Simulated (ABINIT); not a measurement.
# TiSi (Amm2) in ABINIT: phonons with PBE

Aim: the phonons of TiSi with PBE.

All numbers are computed with ABINIT 10.8.3 (patched build); they aren't measurements. Logs are shortened: lines on timing, memory, paths and dates and some standing lists are left out, and cuts for length are marked. The log counts tension as positive stress, the text compression.

### Step 1. The structure

It takes space group Amm2 (No. 38, orthorhombic). Conventional cell: a = 3.799 Å, b = 3.613 Å, c = 4.279 Å, α = 90.00°, β = 90.00°, γ = 90.00°. Ti (site symmetry mm2) has 8 Si at 2.62 to 2.90 Å and 4 Ti at 2.80 Å as nearest neighbours. Around Si (site symmetry mm2) lie 8 Ti at 2.62 to 2.90 Å and 4 Si at 2.80 Å.

The cell comes from a database or a generator and needn't be the stable form of this composition.

### Step 2. Phonons, PBE

The input, run.abi:

```
# Datasets
ndtset 2

# Pseudopotentials
pp_dirpath "./"
pseudos "Ti.GGA_PBE-JTH.xml, Si.GGA_PBE-JTH.xml"

# Structure
acell 7.1789731714 5.2917504359 5.2917504359
rprim
     1.0000000000     0.0000000000     0.0000000000
     0.0000000000     0.6451858533     0.7640256637
     0.0000000000    -0.6451858533     0.7640256637
ntypat 2
znucl 22 14
natom 2
typat 1 2
chkprim 0
chksymtnons 0
tolsym 1.0e-6
xred
            0.0   0.0448360000   0.0448360000
            1/2   0.5566640000   0.5566640000

# Plane-wave basis
ecut 353.748021 eV
pawecutdg 26.0
pawxcdev 0

# k points
ngkpt 8 12 12
nshiftk 1
shiftk 0.0 0.0 0.0

# Exchange and correlation
ixc 11

# Bands and occupations
nband 16
occopt 7
tsmear 0.136 eV

# SCF cycle
nstep 80

# Output
prteig 0
prtebands 0
prtwf 0
prtden 0
prtpot 0

# Dataset 1: ground state
kptopt1 1
tolvrs1 1.0e-11
prtwf1 1
tolwfr1 1.0e-14
nbdbuf1 4
nline1 6

# Dataset 2: response at q = 0 to atomic displacements
rfphon2 1
rfatpol2 1 2
rfdir2 1 1 1
getwfk2 1
kptopt2 2
nqpt2 1
qpt2 0.0 0.0 0.0
tolvrs2 1.0e-8
```

The input, mrgddb.in:

```
merged_DDB
TiSi
2
runo_DS1_DDB
runo_DS2_DDB
```

The input, anaddb.abi:

```
ddb_filepath "merged_DDB"
output_file "anaddb.abo"
outdata_prefix "ana"
asr 1
chneut 0
dipdip 0
dieflag 0
enunit 0
eivec 1
nph1l 1
qph1l 0.0 0.0 0.0 1.0
```

Potentials or basis: JTH PAW PBE v2.0.

Run with:

```console
> abinit run.abi > log 2>&1
> mrgddb < mrgddb.in > mrgddb.log 2>&1
> anaddb anaddb.abi > anaddb.log 2>&1
```

run.abo:

```text
.Version 10.8.3 of ABINIT
 DATASET    1 : space group Am m 2 (# 38); Bravais oC (1-face-center ortho.)
================================================================================
 Values of the parameters that define the memory need for DATASET  1.
     intxc =       0    ionmov =       0      iscf =      17    lmnmax =      18
     lnmax =       6     mgfft =      24  mpssoang =       3    mqgrid =    3001
     natom =       2  nloc_mem =       2    nspden =       1   nspinor =       1
    nsppol =       1      nsym =       4    n1xccc =       1    ntypat =       2
    occopt =       7   xclevel =       2
       mpw =         458          nfft =        7776          nkpt =         215
 PAW method is used; the additional fine FFT grid is defined by:
   mgfftf=        36    nfftf =     26244
================================================================================
================================================================================

 DATASET    2 : space group Am m 2 (# 38); Bravais oC (1-face-center ortho.)
================================================================================
 Values of the parameters that define the memory need for DATASET  2 (RF).
     intxc =       0      iscf =       7    lmnmax =      18     lnmax =       6
     mgfft =      24  mpssoang =       3    mqgrid =    3001     natom =       2
  nloc_mem =       2    nspden =       1   nspinor =       1    nsppol =       1
      nsym =       4    n1xccc =       1    ntypat =       2    occopt =       7
   xclevel =       2
      nfft =        7776          nkpt =         580
================================================================================
================================================================================

--------------------------------------------------------------------------------
------------- Echo of variables that govern the present computation ------------
--------------------------------------------------------------------------------
 -outvars: echo values of preprocessed input variables --------
            acell      7.1789731714E+00  5.2917504359E+00  5.2917504359E+00 Bohr
              amu      4.78800000E+01  2.80855000E+01
          chkprim           0
      chksymtnons           0
             ecut      1.30000000E+01 Hartree
           getwfk1          0
           getwfk2          1
             iscf1         17
             iscf2          7
                       outvar_i_n : Printing only first  50 k-points.
              ixc          11
           jdtset        1    2
                       outvar_i_n : Printing only first  50 k-points.
           kptopt1          1
           kptopt2          2
         kptrlatt        8    0    0      0   12    0      0    0   12
          kptrlen      5.74317854E+01
            natom           2
            nband1         16
            nband2         16
           nbdbuf1          4
           nbdbuf2          2
           ndtset           2
            ngfft          24      18      18
[... 297 lines left out ...]
 getcut: wavevector=  0.0000  0.0000  0.0000  ngfft=  24  18  18
         ecut(hartree)=     13.000   => boxcut(ratio)=   2.05974

 Fine grid specifications (used for densities):

 getcut: wavevector=  0.0000  0.0000  0.0000  ngfft=  36  27  27
         ecut(hartree)=     26.000   => boxcut(ratio)=   2.14074
--------------------------------------------------------------------------------

 ==>  initialize data related to q vector <==

 The list of irreducible perturbations for this q vector is:
    1)    idir= 1    ipert=   1
    2)    idir= 2    ipert=   1
    3)    idir= 1    ipert=   2
    4)    idir= 2    ipert=   2

================================================================================

 The perturbation idir=   3  ipert=   1 is
 symmetric of a previously calculated perturbation.
 So, its SCF calculation is not needed.

 The perturbation idir=   3  ipert=   2 is
 symmetric of a previously calculated perturbation.
 So, its SCF calculation is not needed.

--------------------------------------------------------------------------------
 Perturbation wavevector (in red.coord.)   0.000000  0.000000  0.000000
 Perturbation : displacement of atom   1   along direction   1
 Found     2 symmetries that leave the perturbation invariant.
 symkpt : the number of k-points, thanks to the symmetries,
 is reduced to   320 .
[... 207 lines left out ...]
 2DEtotal=    0.9271885964E+00 Ha. Also 2DEtotal=    0.252300870200E+02 eV
    (2DErelax=   -1.4726585670E+01 Ha. 2DEnonrelax=    1.5653774267E+01 Ha)
    (  non-var. 2DEtotal :    9.2718882606E-01 Ha)

================================================================================

 ---- first-order wavefunction calculations are completed ----

 ==> Compute Derivative Database <==

  Dynamical matrix, in cartesian coordinates,
   if specified in the inputs, asr has been imposed
     j1       j2             matrix element
  dir pert dir pert     real part    imaginary part

   1    1   1    1         0.0834576400         0.0000000000
   1    1   1    2        -0.0834576400        -0.0000000000

   2    1   2    1         0.0647755587         0.0000000000
   2    1   2    2        -0.0647755587        -0.0000000000
[... 10 lines left out ...]
   3    2   3    1        -0.0083344975         0.0000000000
   3    2   3    2         0.0083344975        -0.0000000000

  Phonon wavevector (reduced coordinates) :  0.00000  0.00000  0.00000
 Phonon energies in Hartree :
   0.000000E+00  0.000000E+00  0.000000E+00  5.082213E-04  1.416820E-03
   1.608210E-03
 Phonon frequencies in cm-1    :
   0.000000E+00  0.000000E+00  0.000000E+00  1.115417E+02  3.109560E+02
   3.529612E+02

== END DATASET(S) ==============================================================
================================================================================

 -outvars: echo values of variables after computation  --------
            acell      7.1789731714E+00  5.2917504359E+00  5.2917504359E+00 Bohr
           etotal1    -6.2675480597E+01
           etotal2     9.2718859642E-01
            fcart1    -0.0000000000E+00  3.1295279531E-20  7.8461337899E-04
                      -0.0000000000E+00 -3.1295279531E-20 -7.8461337899E-04
            fcart2     0.0000000000E+00  0.0000000000E+00  0.0000000000E+00
                       0.0000000000E+00  0.0000000000E+00  0.0000000000E+00
            rprim      1.0000000000E+00  0.0000000000E+00  0.0000000000E+00
                       0.0000000000E+00  6.4518585330E-01  7.6402566370E-01
                       0.0000000000E+00 -6.4518585330E-01  7.6402566370E-01
           strten1    -2.2563602344E-05 -2.6355705249E-05  3.9746981472E-05
                       0.0000000000E+00  0.0000000000E+00  0.0000000000E+00
           strten2     0.0000000000E+00  0.0000000000E+00  0.0000000000E+00
                       0.0000000000E+00  0.0000000000E+00  0.0000000000E+00
           xangst      0.0000000000E+00  5.5286496621E-18  1.9185154011E-01
                       1.8994744987E+00 -5.5113403308E-17  2.3819441012E+00
             xred      0.0000000000E+00  4.4836000000E-02  4.4836000000E-02
                       5.0000000000E-01  5.5666400000E-01  5.5666400000E-01
 Calculation completed.
```

anaddb.abo:

```text
.Version 10.8.3 of ANADDB
================================================================================

 -outvars_anaddb: echo values of input variables ----------------------

 Miscellaneous information :
[... 81 lines left out ...]
 the characters are given for each symmetry operation (see the list in the log file).
 Symmetry characters of vibration mode #   1
       degenerate with vibration modes #   2 to    3
  3.0 -1.0  1.0  1.0
 Symmetry characters of vibration mode #   4
  1.0  1.0  1.0  1.0
 Symmetry characters of vibration mode #   5
  1.0 -1.0 -1.0  1.0
 Symmetry characters of vibration mode #   6
  1.0 -1.0  1.0 -1.0

================================================================================

 anaddb : the run completed successfully.
```

Run time: 6.6 min. Hardware: 1 thread of Intel Xeon 6975P-C (Granite Rapids), shared host; peak memory 0.47 GiB.

Results:

| Item | Value |
| --- | --- |
| Free energy | -1705.4867 eV |
| Pressure | 0.1 GPa |
| Largest force | 0.040 eV/Å |
| Band gap on the k mesh | none (metal or under the smearing width) |
| Highest phonon frequency at Γ | 353 cm⁻¹ |

Forces on the atoms (eV/Å):
```
Ti   0.000  0.000  0.040
Si   0.000  0.000 -0.040
```

Phonon frequencies in cm⁻¹ (negative: imaginary):
```csv
q point,frequencies
"(0.000, 0.000, 0.000)",0 0 0 112 311 353
```

Caveat: the atoms weren't relaxed first, which shifts response properties.
